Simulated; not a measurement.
TaS2

Method: PBE, scalar-relativistic; collinear spin; PAW, 420 eV, 10×10×2 k-mesh, Gaussian smearing of 0.05 eV; PAW files: the program's generated set soft_2.

```
Ta S
1.0
     3.34173    0.00000    0.00000
    -1.67087    2.89403    0.00000
     0.00000    0.00000   13.96941
Ta S
2 4
Direct
  0.00000 0.00000 0.25000
  0.00000 0.00000 0.75000
  0.33333 0.66667 0.13811
  0.66667 0.33333 0.63811
  0.33333 0.66667 0.36189
  0.66667 0.33333 0.86189
```

The chain of runs began from a cell as deposited in COD, expanded in volume. The relaxation kept the space group but changed the cell's proportions, one axis by 9 % at equal volume, so the results may not describe the measured structure.

The geometry is fixed. Moments are started on Ta in several ways. Signs follow the order of those atoms.

The starts:
- ferromagnetic
- no spin polarisation
- antiferromagnetic in the cell, signs +-
- small parallel moments

**Question.** Which start ends lowest, and how far above it lies the solution without spin polarisation?

**Answer.** Lowest, alike within 0.5 meV/atom: ferromagnetic; antiferromagnetic in the cell, signs +-; small parallel moments, though «no spin polarisation» lies within 0.9 meV/atom, too near to part. Without spin polarisation the energy is 0.9 meV/atom higher.

```csv
start,largest typed moment (μB),ΔE (meV/atom),gap on the mesh (eV),P (GPa),final spin moments (μB)
ferromagnetic,0.17,0.0,metal,0.0,Ta 0.16
no spin polarisation,0.00,0.8,metal,0.0,none
"antiferromagnetic in the cell, signs +-",1.00,-0.1,metal,0.0,"Ta 0.16, -0.16"
small parallel moments,0.50,0.0,metal,0.0,Ta 0.16
```

Only orders that fit these small cells were tried, so the real crystal's order may be another.

Spin–orbit coupling is left out. So small a moment in a metal hangs on mesh and smearing, and semilocal functionals can overstate it, so the real crystal may have none. Site moments are of spin, integrated over atomic spheres. The structure is built of weakly bound layers, and this functional has no dispersion term, so their spacing and all that hangs on it (volume, the soft elastic constants, low modes, dielectric constants) are poorly given.

Cost: 5 of the runs behind this (inputs of 6 atoms) needed 1.1 to 21 s of wall time each (median 4.3 s), on 4 threads of Intel Xeon 6975P-C (Granite Rapids). Of these: PBE single point (3 runs), 1.1 to 4.3 s each; PBE cell relaxation, 5.8 s. Launch command: `dft run input.yaml --threads 4 --pin off --max-ram 7168MiB --backend cpu --events-out ev --progress --plain --runs-dir out`. Each time covers all that its run computed. The hosts were shared with other jobs. The program was a development build.
